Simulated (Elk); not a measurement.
NaTl: near-edge spectrum at the Na K edge

```
Na Tl
1.0
     0.00000    3.73530    3.73530
     3.73530    0.00000    3.73530
     3.73530    3.73530    0.00000
Na Tl
2 2
Cartesian
  3.7353 3.7353 3.7353
  5.6029 5.6029 5.6029
  0.0000 0.0000 0.0000
  1.8677 1.8677 1.8677
```

Atoms are numbered in the order listed.

Structure: COD 1541020, as refined from experiment and not relaxed.

No spin–orbit coupling, which matters for the heavy atoms here.

Computed with DFT, PBE, all-electron APW+lo, Dirac cores, scalar-relativistic bands in Elk 11.2.3 with local patches.

Numerical set-up: a Γ-centred 7×7×7 k mesh, Fermi–Dirac smearing of 0.272 eV, R·Kmax = 8 on the mean sphere radius, lmax = 10, no spin polarisation; Elk's stock basis has no local orbital for empty d or f shells, so empty levels can lie too high; no run of a second program bears this one out, and levels, gaps and moments can depend on Elk's basis and start.

The Na 1s shell is put among the bands by a local orbital, and Im ε is summed over dipole transitions between independent particles: no core hole and no many-body shifts, Lorentzian width 0.27 eV, then smoothed by a Gaussian of σ = 0.45 eV. The mean is that of the xx, yy and zz components. Energies count from the threshold (the core level to the lowest empty state), 1030 eV on the Kohn–Sham scale; measured edges lie higher. Heights depend on the basis, and the smearing of the occupations adds weight just under the threshold. Peak positions grow less certain, by 1 to 2 eV, past some 12 eV over an onset, and fine ripples come from the finite k mesh.

(1) Where do the distinct peaks (prominence of 5 units or more within the range shown) of the orientation-averaged spectrum lie (height, with the largest as 100)?

(2) Tabulate the spectrum, scaled to 100 at the maximum of the mean.

## Answers

(1) 5.9 eV (70), 10.4 eV (100), 14.8 eV (79).

(2) 
```csv
E − threshold (eV),mean
-1.4,3
-0.4,8
0.5,20
1.5,27
2.5,36
3.4,43
4.4,61
5.3,66
6.3,67
7.2,44
8.2,51
9.1,76
10.1,96
11.0,79
12.0,51
12.9,66
13.9,68
14.8,79
15.8,73
16.7,64
17.7,56
```

The Elk run behind this (4 atoms in its input) needed 2 min of wall time on one thread of Arm Neoverse V1. Command: `OMP_NUM_THREADS=1 elk`. The host was shared with other jobs.
